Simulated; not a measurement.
## TaAl3: computed DOS

Space group I4/mmm (No. 139). a = 3.841 Å, b = 3.841 Å, c = 8.540 Å, α = 90.00°, β = 90.00°, γ = 90.00°
| atom | site | symmetry | x | y | z |
| --- | --- | --- | --- | --- | --- |
| Ta | 2b | 4/mmm | 0.5000 | 0.5000 | 0.0000 |
| Al | 2a | 4/mmm | 0.0000 | 0.0000 | 0.0000 |
| Al | 4d | -4m2 | 0.0000 | 0.5000 | 0.2500 |

The runs use the primitive cell with vectors (-1.921, 1.921, 4.270), (1.921, -1.921, 4.270), (1.921, 1.921, -4.270) Å, to which the k mesh refers.

The structure is tetragonal, space group I4/mmm (No. 139). Conventional cell: a = 3.841 Å, b = 3.841 Å, c = 8.540 Å, α = 90.00°, β = 90.00°, γ = 90.00°. Ta (site symmetry 4/mmm) has 12 Al at 2.72 to 2.87 Å as nearest neighbours. Al (site symmetry 4/mmm) is surrounded by 4 Ta at 2.72 Å and 8 Al at 2.87 Å. Al (site symmetry -4m2) is surrounded by 8 Al at 2.72 to 2.87 Å and 4 Ta at 2.87 Å.

The geometry is COD entry 4312726, unchecked; take it as a test cell.

No spin–orbit coupling, which matters for the heavy atoms here.

All numbers below come from DFT, LDA, all-electron LAPW, scalar-relativistic.

Sampling and basis: a Γ-centred 15×15×15 k mesh, Fermi–Dirac smearing of 0.05 eV, basis error target 1 meV/atom, no spin polarisation.

States per eV and cell, averaged over 0.4 eV, from -11.0 to 3.6 eV, with energies (bin centres) from the Fermi level; empty bins are left out. The partial columns, the largest 4 alone, are projections on Löwdin-orthogonalised atomic shells (those that the program's projection atoms carry: the occupied ones and, for some elements, an empty d or f shell; other empty shells have no column), summed over atoms of an element. Weights on diffuse s and p shells depend on that basis and aren't pure angular character.

```
E (eV)  total  Al 3p  Ta 5d  Al 3s  Ta 6s
 -10.9   0.04   0.00   0.00   0.02   0.01
 -10.5   0.22   0.05   0.00   0.12   0.05
 -10.1   0.33   0.11   0.00   0.16   0.06
  -9.7   0.43   0.16   0.00   0.18   0.06
  -9.3   0.51   0.22   0.01   0.21   0.06
  -8.9   0.61   0.27   0.02   0.24   0.05
  -8.5   0.68   0.31   0.03   0.27   0.05
  -8.1   0.80   0.38   0.05   0.30   0.05
  -7.7   0.85   0.40   0.07   0.31   0.04
  -7.3   0.98   0.46   0.10   0.36   0.03
  -6.9   1.17   0.54   0.17   0.40   0.03
  -6.5   0.93   0.44   0.14   0.30   0.03
  -6.1   1.02   0.49   0.17   0.30   0.04
  -5.7   1.06   0.50   0.19   0.29   0.05
  -5.3   1.45   0.63   0.28   0.45   0.05
  -4.9   1.39   0.62   0.33   0.36   0.05
  -4.5   1.29   0.61   0.33   0.27   0.05
  -4.1   1.18   0.61   0.30   0.20   0.05
  -3.7   1.59   0.80   0.48   0.24   0.05
  -3.3   1.72   0.79   0.52   0.33   0.04
  -2.9   1.85   0.93   0.62   0.23   0.03
  -2.5   2.84   1.50   1.03   0.22   0.04
  -2.1   3.25   1.51   1.48   0.18   0.03
  -1.7   2.75   1.23   1.30   0.14   0.02
  -1.3   2.80   1.08   1.52   0.11   0.03
  -0.9   1.52   0.44   0.97   0.05   0.01
  -0.5   1.10   0.26   0.79   0.02   0.00
  -0.1   0.76   0.12   0.61   0.01   0.00
   0.3   0.60   0.19   0.28   0.04   0.06
   0.7   1.87   0.56   0.84   0.19   0.18
   1.1   2.79   0.80   1.33   0.30   0.21
   1.5   3.17   0.94   1.70   0.17   0.19
   1.9   2.66   0.86   1.25   0.24   0.08
   2.3   1.79   0.57   0.62   0.31   0.10
   2.7   1.66   0.56   0.41   0.40   0.07
   3.1   1.51   0.41   0.38   0.47   0.08
   3.5   2.59   0.65   0.78   0.72   0.13
```

Question: Which of the resolved shells contributes most within 0.3 eV of the Fermi level?

Answer: Ta 5d, with 75 % of all states there; Al 3p follows with 18 %.

Question: Where is the centre of the filled Ta 5d states between -14 eV and the top of the filled states?

Answer: -2.50 eV from the Fermi level.

The run behind this (4 atoms in its input) needed 3.1 min of wall time on one thread of Arm Neoverse V2, with a peak memory of 1.4 GiB. Command: `dft run input.yaml --threads 1 --pin off --max-ram 4096MiB --backend cpu --events-out ev --progress --plain --runs-dir out`. The host was shared, so the time is rough. The program was a development build.
